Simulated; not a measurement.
A plane-wave run on Hf2Pd

The input, for the program (plane waves, PAW):

```yaml
crystal:
  lattice:
    - [0.0, 3.28345, 0.0]
    - [3.28345, 0.0, 0.0]
    - [1.641725, 1.641725, -5.585703]
  atoms:
    - { symbol: Pd, position: [0.0, 0.0, 0.0] }
    - { symbol: Hf, position: [0.33, 0.33, 0.34] }
    - { symbol: Hf, position: [0.67, 0.67, 0.66] }
  symmetry: { tolerance: 0.0003 }
kpoints:
  mp_grid: { grid: [11, 11, 11], shift: [0, 0, 0] }
  band_path:
    path:
      - [0.0, 0.0, 0.0]
      - [0.5, 0.5, 0.5]
      - [0.5, 0.5, 0.25]
      - [0.0, 0.5, 0.0]
      - [0.0, 0.0, 0.0]
      - [0.0, 0.0, -0.5]
      - [0.0, 0.45680682, -0.27159659]
      - [0.0, 0.54319318, 0.27159659]
      - [0.0, 0.0, 0.0]
      - [0.5, 0.5, 0.5]
      - [0.45680682, 0.54319318, 0.5]
    npoints: 6
magnetization:
  spin_polarized: false
scf:
  occupations: { method: fermi_dirac }
  lower_state_search: "off"
  max_iter: 200
hamiltonian:
  pseudopotentials: { kind: paw }
  xc: r2scan
basis:
  ecutwfc: 500
  fft_grid_basis: typed
output:
  forces: true
  stress: true
  eigenvalues: true
  bader: true
  populations: true
  elf: true
  write_potential: true
  volumetric_format: npy
  dos:
    e_range: [-12, 8]
    de: 0.05
    projected: { site_lists: { Hf: [Hf], Pd: [Pd] } }
checkpoint:
  read: saved_state
```

The run starts from an earlier solution of this cell. 

Output (shortened):

```
Pseudopotentials: kind: paw
Pseudopotential: Pd, paw, valence charge 18, recommended cutoff 500 eV (meta_gga), Pd.paw
Pseudopotential: Hf, paw, valence charge 26, recommended cutoff 500 eV (meta_gga), Hf.paw
Functional definition: r2SCAN
  exchange = r2scan_x(k0 = k0, k1 = k1, a1 = a1)
  correlation = r2scan_c
Crystal: 3 atoms, lattice volume = 60.220 Å³
Basis set: ecut = 500 eV, 1501 PW (Γ), exchange–correlation on 96×96×180 points (64 copies of the dense FFT grid, shifted against one another)
Bands: 42, of which v1, the nominal top of the filled ones, is band 35 counted from 1 (34 counted from 0)
Symmetry: 16 space group operations
Space group: I4/mmm (ITA 139), of the structure as read, at distance tolerance 1.2e-3 Å
k-points: 126 of 1331
Initial density: read from a saved state, or passed on in memory by an earlier SCF of this step, an earlier step, the calling program or the single point that the run made first
Functional: x = r2scan, c = r2scan; τ floored in thin density (d = 2e-4 eV/Å³)
Free energy (F): -38453.0881 eV
Harris-Foulkes:  -38453.0881 eV  (|F-HF|=3.69e-9)
Internal energy: -38453.0256 eV  (E = F + TS)
E sigma→0 (E₀):  -38453.0569 eV
Entropy (-TS):   -0.0625 eV (-20.832 meV/atom)
Fermi energy:    19.4552 eV
--- Per-component energies (eV) ---
  E_band       = -140.4051
  E_kinetic    = 1363.2495
  E_local      = -12131.5946  (includes V_loc(G=0)·N_el)
  E_nonlocal   = -2281.2201
  E_hartree    = 5594.7649
  E_xc         = -727.3457
  E_vxc        = -820.4706  (∫ρ·V_xc dr)
  E_paw        = -17676.1903  (= ΣΔE_a)
  E_vpaw       = 2493.3965  (= ΣTr[D̂ρ^β])
  E_aug_tail   = 0.0001  (compensation charges beyond the density's cutoff)
  E_vtau       = 46.6990  (kinetic-family band-sum trace: ∫τ·v_τ [+ j·A + Jᵃ·Aᵃ] dr)
  E_ewald      = -12594.8805
  E_core_change = 0.1910  (= ΣΔE_core)
  E_smearing   = -0.0625  (= −TS)
--- Forces (eV/Å), atoms counted from 1 ---
  atom   1  Pd     0.0000     0.0000     0.0000
  atom   2  Hf     0.0000     0.0000     2.4257
  atom   3  Hf     0.0000     0.0000    -2.4257
--- Stress (GPa, compression-positive) ---
       -3.1046       0.0000       0.0000
        0.0000      -3.1046       0.0000
        0.0000       0.0000      -3.4753
  P = ⅓ Tr σ = -3.2282 GPa (-32.282 kbar)
```

Origin: a database entry at a rescaled volume. Caveats: forces this large suggest misplaced atoms in the database entry; atoms or cell far from equilibrium.

Time and hardware: the run behind this (3 atoms in its input) took 44 s (wall time) on one thread (processor not recorded). The program was a development build.
